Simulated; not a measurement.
# TiRh: what the sphere radii change

Aim: hold TiRh and all else fixed and vary the sphere radii, to see how far energy and properties move.

Method: DFT, PBE, all-electron LAPW, scalar-relativistic.

1 further run of the same task is left out (it didn't finish).

### 1 The structure to begin with

It takes space group P4/mmm (No. 123, tetragonal). Conventional cell: a = 2.988 Å, b = 2.988 Å, c = 3.350 Å, α = 90.00°, β = 90.00°, γ = 90.00°. Around Ti (site symmetry 4/mmm) lie 8 Rh at 2.70 Å and 4 Ti at 2.99 Å. Rh (site symmetry 4/mmm) has 8 Ti at 2.70 Å and 4 Rh at 2.99 Å as nearest neighbours.

Structure file:

```cif
data_structure
_symmetry_space_group_name_H-M 'P4/mmm'
_symmetry_Int_Tables_number 123
_cell_length_a 2.9880
_cell_length_b 2.9880
_cell_length_c 3.3500
_cell_angle_alpha 90.000
_cell_angle_beta 90.000
_cell_angle_gamma 90.000
_cell_volume 29.91
loop_
_atom_site_label
_atom_site_type_symbol
_atom_site_symmetry_multiplicity
_atom_site_Wyckoff_symbol
_atom_site_fract_x
_atom_site_fract_y
_atom_site_fract_z
_atom_site_occupancy
Ti1 Ti 1 d 0.50000 0.50000 0.50000 1
Rh1 Rh 1 a 0.00000 0.00000 0.00000 1
```

The file gives the conventional cell by its symmetry; the runs use the cell typed in the input.

The geometry is a database entry used as it stands. It may stem from high pressure or temperature, or be incomplete, so it serves as a test cell.

Atoms are numbered in the order of the input: Ti1, Rh2.

### 2 With all sphere radii typed as 0.971 Å

The input, input.yaml:

```yaml
crystal:
  lattice:
    - [2.988, 0.0, 0.0]
    - [0.0, 2.988, 0.0]
    - [0.0, 0.0, 3.35]
  atoms:
    - { symbol: Ti, position: [0.5, 0.5, 0.5] }
    - { symbol: Rh, position: [0.0, 0.0, 0.0] }
kpoints:
  mp_grid: { grid: [14, 14, 12] }
scf:
  occupations: { method: fermi_dirac, width: 0.05 }
hamiltonian:
  xc: pbe
  pseudopotentials:
    kind: all_electron
    lapw: { basis_error: 0.00025, muffin_tin_radii: { Ti: 0.971, Rh: 0.971 } }
output:
  forces: true
  stress: true
  eigenvalues: true
```

Standard output (excerpt; [...] marks lines left out):

```text
LAPW: plane waves up to 12.717 Å⁻¹, error target 2.5e-4 eV per atom; small_component_spin mean_spin; Ti in spheres of 0.971 Å, 20 of its electrons in bands, Dirac shells []; Rh in spheres of 0.971 Å, 35 of its electrons in bands, Dirac shells []
[...]
Pseudopotentials: kind: all_electron
Pseudopotential: Ti, LAPW, valence charge 20, Koelling and Harmon's equation, gaussian nucleus
Pseudopotential: Rh, LAPW, valence charge 35, Koelling and Harmon's equation, gaussian nucleus
Functional definition: PBE
[...]
Crystal: 2 atoms, lattice volume = 29.909 Å³
Basis set: ecut = 616.1725766253601 eV, 1005 PW (Γ), exchange–correlation at level 2
Bands: 33, of which v1, the nominal top of the filled ones, is band 28 counted from 1 (27 counted from 0)
Symmetry: 16 space group operations
Space group: P4/mmm (ITA 123), of the structure as read, at distance tolerance 3.1e-5 Å
k-points: 252 of 2352
[...]
SCF iter   1: F=—  HF=-153423.117142 eV  |F-HF|=—  |Δ(HF+E_count)|=         —  Δρ=1.03e-1  dr2=3.73e0  ethr=6.79e-3  ⟨swp⟩=2.0  Hψ=52503  notcnv=0
[...]
the basis was enlarged: its passes take 379.4 KiB over the memory plan, 1 of 1 planned eigensolver slots
[...]
SCF iter  10: F=-153422.113682 eV  HF=-153422.113682 eV  |F-HF|=5.47e-9  |Δ(HF+E_count)|=   1.36e-7  Δρ=4.91e-6  dr2=1.07e-8  ethr=1.78e-9  ⟨swp⟩=2.0  Hψ=24403  notcnv=0
[...]
SCF converged after 10 iterations
Free energy (F): -153422.113682 eV
[...]
E sigma→0 (E₀):  -153422.101978 eV
Entropy (-TS):   -0.023407 eV (-11.704 meV/atom)
Fermi energy:    19.734174 eV
[...]
--- Forces (eV/Å), atoms counted from 1 ---
  atom   1  Ti     0.00000000     0.00000000     0.00000000
  atom   2  Rh     0.00000000     0.00000000     0.00000000
[...]
--- Stress (GPa, compression-positive) ---
       -0.091152       0.000000       0.000000
        0.000000      -0.091152       0.000000
        0.000000       0.000000       1.644443
  P = ⅓ Tr σ = 0.4874 GPa (4.874 kbar)
--- Band table (eV; the first three rows and the last of 252) ---
[...]
```

Wall time 2.9 min (1 thread, shared host).

This run gives: pressure 0.49 GPa; no gap.

### 3 With all sphere radii typed as 1.132 Å

Changes to input.yaml since step 2:

```diff
@@ -16,3 +16,3 @@
     kind: all_electron
-    lapw: { basis_error: 0.00025, muffin_tin_radii: { Ti: 0.971, Rh: 0.971 } }
+    lapw: { basis_error: 0.00025, muffin_tin_radii: { Ti: 1.132, Rh: 1.132 } }
 output:
```

Standard output (excerpt; [...] marks lines left out):

```text
LAPW: plane waves up to 10.937 Å⁻¹, error target 2.5e-4 eV per atom; small_component_spin mean_spin; Ti in spheres of 1.132 Å, 20 of its electrons in bands, Dirac shells []; Rh in spheres of 1.132 Å, 35 of its electrons in bands, Dirac shells []
[...]
[... 4 set-up lines as earlier in the session ...]
[...]
Crystal: 2 atoms, lattice volume = 29.909 Å³
Basis set: ecut = 455.7551758985367 eV, 659 PW (Γ), exchange–correlation at level 2
Bands: 33, of which v1, the nominal top of the filled ones, is band 28 counted from 1 (27 counted from 0)
[... 2 set-up lines as earlier in the session ...]
k-points: 252 of 2352
[...]
SCF iter   1: F=—  HF=-153423.117033 eV  |F-HF|=—  |Δ(HF+E_count)|=         —  Δρ=8.37e-2  dr2=2.44e0  ethr=4.44e-3  ⟨swp⟩=2.0  Hψ=49581  notcnv=0
[...]
the basis was enlarged: its passes take 410.8 KiB over the memory plan, 1 of 1 planned eigensolver slots
[...]
SCF iter  11: F=-153422.113685 eV  HF=-153422.113685 eV  |F-HF|=2.04e-9  |Δ(HF+E_count)|=   1.19e-8  Δρ=2.90e-6  dr2=2.31e-9  ethr=1.20e-10  ⟨swp⟩=2.0  Hψ=25037  notcnv=0
[...]
SCF converged after 11 iterations
Free energy (F): -153422.113685 eV
[...]
E sigma→0 (E₀):  -153422.101981 eV
Entropy (-TS):   -0.023408 eV (-11.704 meV/atom)
Fermi energy:    19.734155 eV
[...]
--- Forces (eV/Å), atoms counted from 1 ---
  atom   1  Ti     0.00000000     0.00000000     0.00000000
  atom   2  Rh    -0.00000000     0.00000000     0.00000000
[...]
--- Stress (GPa, compression-positive) ---
       -0.090419       0.000000       0.000000
        0.000000      -0.090419       0.000000
        0.000000       0.000000       1.644651
  P = ⅓ Tr σ = 0.4879 GPa (4.879 kbar)
--- Band table (eV; the first three rows and the last of 252) ---
[...]
```

Run time: 2 min. Hardware: 1 thread, shared host.

Result: pressure 0.49 GPa; no gap.

### 4 All runs together

| sphere radius (Å) | energy from the first row (meV/atom) | pressure (GPa) | SCF cycles, all passes | time |
| --- | --- | --- | --- | --- |
| all sphere radii typed as 0.971 Å | 0.00 | 0.49 | 10 | 2.9 min |
| all sphere radii typed as 1.132 Å | 0.00 | 0.49 | 11 | 2 min |

Energies are those extrapolated to zero smearing.

### 5 What came out

| quantity | value |
| --- | --- |
| largest change of energy from «all sphere radii typed as 0.971 Å» (zero smearing) | 0.0 meV/atom (all sphere radii typed as 1.132 Å) |
| pressure, in all runs (LAPW) | 0.49 GPa |

What this shows: Across the runs the energy spans 0.0 meV/atom. A complete basis would give the same answer for any radius, so the spread shows part of the basis error. The pressure spans under 0.01 GPa (LAPW).
